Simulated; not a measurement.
Gd (P63/mmc), the program, DFT, PBE, PAW with the program's default frozen-core files, scalar-relativistic.

Command: `dft run input.yaml --threads 2 --pin off --max-ram 4096MiB --backend cpu --events-out ev --progress --plain --runs-dir out`

```yaml
crystal:
  lattice:
    - [3.636, 0.0, 0.0]
    - [-1.818, 3.1488683682, 0.0]
    - [0.0, 0.0, 5.7826]
  atoms:
    - { symbol: Gd, position: [0.3333333333, 0.6666666667, 0.25], spin: 7.3 }
    - { symbol: Gd, position: [0.6666666667, 0.3333333333, 0.75], spin: 7.3 }
magnetization:
  spin_polarized: true
kpoints:
  mp_grid: { grid: [8, 8, 5] }
scf:
  occupations: { method: tetrahedron }
hamiltonian:
  xc: pbe
  pseudopotentials: { kind: paw }
output:
  forces: true
  stress: true
  eigenvalues: true
  eigenstates:
    nscf_kmesh: { grid: [8, 8, 5] }
    top_band: c51
    magnetocrystalline_anisotropy: {}
```

Question: How does this run end?

Answer: The input was rejected before any iteration. The force-theorem output refuses tetrahedron occupations.
```
Error: output.eigenstates.magnetocrystalline_anisotropy with scf.occupations.method: tetrahedron|tetrahedron_uncorrected — the magnetisation that the coupling raises across the run's is a sum over pairs of states by fillings that are a function of the level alone, which those of the tetrahedra are not; fill the bands by a smearing, or drop magnetocrystalline_anisotropy
```

Time and hardware: the run behind this (2 atoms in its input) lasted 0.02 s of wall time on 2 threads of Arm Neoverse V1. The host was shared, so the time is rough. The program was a development build.
